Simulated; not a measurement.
**BaPtSi3 (BaSi3Pt-type): the equilibrium volume**

At what volume is BaPtSi3 (BaSi3Pt-type) free of pressure?

Method: DFT PBE, scalar-relativistic, plane waves, PAW.

2 further runs of the same task are left out: 1 that didn't finish, 1 set aside as unsound or not needed. Runs told in other sessions of the task aren't counted.

### 1 The system as given

Symmetry: I4mm, No. 107, tetragonal system. Conventional cell: a = 4.436 Å, b = 4.436 Å, c = 10.111 Å, α = 90.00°, β = 90.00°, γ = 90.00°. Ba (site symmetry 4mm) has 12 Si at 3.32 to 3.40 Å and 5 Pt at 3.48 to 3.55 Å in its first shell of neighbours. Pt (site symmetry 4mm) is surrounded by 5 Si at 2.46 to 2.60 Å. Si (site symmetry 4mm) is surrounded by 1 Pt at 2.60 Å and 4 Si at 2.62 Å and 4 Ba at 3.32 Å. Si (site symmetry 2mm) has 2 Pt at 2.46 Å and 2 Si at 2.62 Å and 4 Ba at 3.33 to 3.40 Å in its first shell of neighbours.

Structure file:

```xyz
5
Lattice="-2.2178 2.2178 5.0554 2.2178 -2.2178 5.0554 2.2178 2.2178 -5.0554" Properties=species:S:1:pos:R:3 pbc="T T T"
Ba    0.0000    0.0000    6.0810
Pt    0.0000    0.0000    2.5354
Si    0.0000    0.0000   10.0501
Si    2.2178    0.0000    3.6026
Si    0.0000    2.2178    3.6026
```

### 2 At the starting volume

The input, input.yaml:

```yaml
crystal:
  lattice:
    - [-2.2177872214, 2.2177872214, 5.0554172532]
    - [2.2177872214, -2.2177872214, 5.0554172532]
    - [2.2177872214, 2.2177872214, -5.0554172532]
  atoms:
    - { symbol: Ba, position: [0.60143502, 0.60143502, 0.0] }
    - { symbol: Pt, position: [0.25075712, 0.25075712, 0.0] }
    - { symbol: Si, position: [0.99399067, 0.99399067, 0.0] }
    - { symbol: Si, position: [0.3563081, 0.8563081, 0.5] }
    - { symbol: Si, position: [0.8563081, 0.3563081, 0.5] }
basis:
  ecutwfc: 420
  ecutrho_ratio: 4
kpoints:
  mp_grid: { grid: [10, 10, 10] }
hamiltonian:
  xc: pbe
scf:
  occupations: { method: gaussian, width: 0.05 }
output:
  forces: true
  stress: true
  eigenvalues: true
```

On the command line:

```sh
> dft run input.yaml --threads 8 --pin off --max-ram 15360MiB --backend cpu --events-out ev --progress --plain --runs-dir out
```

The log of the run, cut to the lines that bear on the results:

```text
Warning: RAYON_NUM_THREADS=8 ignored (pool sized by the plan → 8); use --threads N
[...]
Pseudopotentials: kind: paw
Pseudopotential: Ba, paw, valence charge 10, recommended cutoff 420 eV (normal), Ba.paw
Pseudopotential: Pt, paw, valence charge 18, recommended cutoff 420 eV (normal), Pt.paw
Pseudopotential: Si, paw, valence charge 4, recommended cutoff 420 eV (normal), Si.paw
Functional definition: PBE
[...]
Crystal: 5 atoms, lattice volume = 99.462 Å³
Basis set: ecut = 420 eV, 1961 PW (Γ), exchange–correlation on 80×80×80 points (8 copies of the dense FFT grid, shifted against one another)
Bands: 25, of which v1, the nominal top of the filled ones, is band 20 counted from 1 (19 counted from 0)
Symmetry: 8 space group operations
Space group: I4mm (ITA 107), of the structure as read, at distance tolerance 4.6e-5 Å
k-points: 102 of 1000 (time reversal used)
[...]
SCF iter   1: F=—  HF=-20383.100911 eV  |F-HF|=—  |Δ(HF+E_count)|=         —  Δρ=2.65e-3  dr2=4.37e-3  ethr=1.77e-3  ⟨swp⟩=7.4  Hψ=13468  notcnv=0
[...]
SCF iter   7: F=-20383.100937 eV  HF=-20383.100937 eV  |F-HF|=5.55e-9  |Δ(HF+E_count)|=   4.53e-8  Δρ=2.52e-6  dr2=1.10e-8  ethr=2.50e-10  ⟨swp⟩=8.5  Hψ=12472  notcnv=0
[...]
SCF converged after 7 iterations
Free energy (F): -20383.100937 eV
[...]
E sigma→0 (E₀):  -20383.099837 eV
Entropy (-TS):   -0.002201 eV (-0.440 meV/atom)
Fermi energy:    11.603676 eV
[...]
--- Forces (eV/Å), atoms counted from 1 ---
  atom   1  Ba    -0.00000000     0.00000000    -0.05986365
  atom   2  Pt    -0.00000000     0.00000000    -0.18040014
  atom   3  Si    -0.00000000    -0.00000000    -0.01736221
  atom   4  Si     0.00000000     0.00000000     0.12881018
  atom   5  Si    -0.00000000    -0.00000000     0.12881018
[...]
--- Stress (GPa, compression-positive) ---
        0.394059       0.000000       0.000000
        0.000000       0.394059       0.000000
        0.000000      -0.000000      -0.191337
  P = ⅓ Tr σ = 0.1989 GPa (1.989 kbar)
--- Band table (eV; the first three rows and the last of 102) ---
  k-point 0: bands = ["-87.2358", "-41.4803", "-41.4803", "-41.3996", "-15.3235", "-0.9923", "-0.6088", "-0.6088", "0.4361", "4.8708", "5.3986", "6.5577", "6.5577", "7.9031", "7.9378", "8.7072", "8.7220", "9.5713", "9.5713", "12.2312", "12.2312", "12.9435", "13.0371", "15.6222", "15.9556"]
[...]
```

It took 1.9 s on 8 threads of Intel Xeon 6975P-C (Granite Rapids), shared host; peak memory 0.61 GiB.

Result: volume 19.892 Å³/atom, pressure 0.20 GPa, no gap.

### 3 The same volume again, shape and atoms relaxed

input.yaml, as its differences from that of step 2:

```diff
@@ -24 +24,5 @@
   eigenvalues: true
+relax:
+  f_tol: 0.02
+  max_steps: 40
+  cell: { stress_tol: 0.2, fix: [volume] }
```

On the command line:

```sh
> dft run input.yaml --threads 8 --pin off --max-ram 15360MiB --backend cpu --events-out ev --progress --plain --runs-dir out
```

The log of the run, cut to the lines that bear on the results:

```text
Warning: RAYON_NUM_THREADS=8 ignored (pool sized by the plan → 8); use --threads N
[...]
[... 5 set-up lines as earlier in the session ...]
[...]
Crystal: 5 atoms, lattice volume = 99.462 Å³
Basis set: ecut = 420 eV, 1961 PW (Γ), exchange–correlation on 80×80×80 points (8 copies of the dense FFT grid, shifted against one another)
Bands: 25, of which v1, the nominal top of the filled ones, is band 20 counted from 1 (19 counted from 0)
[... 2 set-up lines as earlier in the session ...]
k-points: 102 of 1000 (time reversal used)
[...]
       -0.000000       0.000000      -0.088133
  P = ⅓ Tr σ = -0.0117 GPa (-0.117 kbar)
--- Band table (eV; the first three rows and the last of 102) ---
[... band rows left out ...]
[...]
--- Relaxed structure (3 steps of the walk, 3 accepted, 1 SCFs on fresh bases) ---
  F+E_penalty+E_count = -20383.10378203 eV   max|allowed force component| = 1.700e-2 eV/Å   (the final SCF, on the basis selected at the relaxed cell)
  cell:  # Å, volume = 99.4619 Å³
    - [-2.219823886950658, 2.219823886950658, 5.046144922274786]
    - [2.219823886950658, -2.219823886950658, 5.046144922274786]
    - [2.219823886950658, 2.219823886950658, -5.046144922274786]
  atoms:
    - { symbol: Ba, position: [0.6010998267280168, 0.6010998267280168, -1.7539605223353014e-34] }
    - { symbol: Pt, position: [0.24941418247627717, 0.24941418247627717, 8.314216510990337e-34] }
    - { symbol: Si, position: [0.9939358033328747, 0.9939358033328747, -1.6527328327531807e-33] }
    - { symbol: Si, position: [0.3571745987314156, 0.8571745987314157, 0.5] }
    - { symbol: Si, position: [0.8571745987314157, 0.3571745987314156, 0.5] }
```

Run time: 7.7 s. Hardware: 8 threads of Intel Xeon 6975P-C (Granite Rapids), shared host; peak memory 0.72 GiB.

Relaxation path:

| step | energy from step 1 (meV/atom) | largest force component (eV/Å) | pressure (GPa) | volume (Å³/atom) |
| --- | --- | --- | --- | --- |
| 1 | 0.0 | 0.180 | 0.20 | 19.892 |
| 2 | -0.4 | 0.091 | 0.02 | 19.892 |
| 3 | -0.6 | 0.017 | -0.01 | 19.892 |
| 4 | -0.6 | 0.017 | -0.01 | 19.892 |

Step 1 is the start. Step 4 repeats the geometry before it on a plane-wave basis chosen anew for the final cell, which leaves the energy as it was. The run keeps the 8 symmetry operations that it found, so it can't reach a distortion that breaks them.

This gives: volume 19.892 Å³/atom, pressure -0.01 GPa, a metal on this mesh.

### 4 Summary of results

```
         quantity                                                                       value
           volume                                                              19.892 Å³/atom
         pressure                                                                   -0.01 GPa
conventional cell  a = 4.440 Å, b = 4.440 Å, c = 10.092 Å, α = 90.00°, β = 90.00°, γ = 90.00°
  gap on the mesh                                                                none (metal)
```

All runs shown hold the volume at 19.89 Å³/atom, where the pressure is zero within 0.01 GPa. Spin–orbit coupling is left out, though the cell holds Pt; in elements this heavy it can shift levels and gaps by tenths of an eV.
